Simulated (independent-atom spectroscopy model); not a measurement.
Data sheet for SrBiBrO₂ from an independent-atom model

Density 6.498 g/cm³ (from a cell in the Crystallography Open Database); formula mass 409 g/mol; mass fractions Sr 21.4 %, Bi 51.2 %, Br 19.6 %, O 7.8 %.

**Neutron scattering length density.** Calculated from tabulated bound coherent scattering lengths (real part) and cross sections, with absorption scaled as 1/v; nuclear scattering only.

Wavelength 1.54 Å.

| Property | Result |
| --- | --- |
| Scattering length density | 3.25 × 10⁻⁶ Å⁻² |
| Critical q | 0.0128 Å⁻¹ |
| Absorption coefficient | 0.0674 cm⁻¹ |
| Incoherent coefficient | 0.00161 cm⁻¹ |
| N × coherent cross section (no crystal structure) | 0.284 cm⁻¹ |
| 1/e length, absorption and incoherent | 145 mm |
| X-ray scattering length density at Cu Kα (rₑNΣf₁, Henke) | 45.2 × 10⁻⁶ Å⁻² |

**Ion backscattering.** Calculated for a thin film: kinematic factor at the mean atomic weight, Rutherford cross section in the laboratory frame with L'Ecuyer screening, area = atoms × cross section. Energy loss, isotope splitting and nuclear resonances are left out, resolution is ideal, and atoms about as light as the ion give no peak.

Conditions: 1 MeV ⁴He ions, scattering angle 150°.

| energy (keV) | assignment | relative intensity | kinematic factor | cross section (b/sr) |
| --- | --- | --- | --- | --- |
| 385 | O | 1.7 | 0.3848 | 0.340 |
| 829 | Br | 18.2 | 0.8293 | 7.18 |
| 843 | Sr | 21.4 | 0.8431 | 8.46 |
| 931 | Bi | 100.0 | 0.9310 | 39.5 |
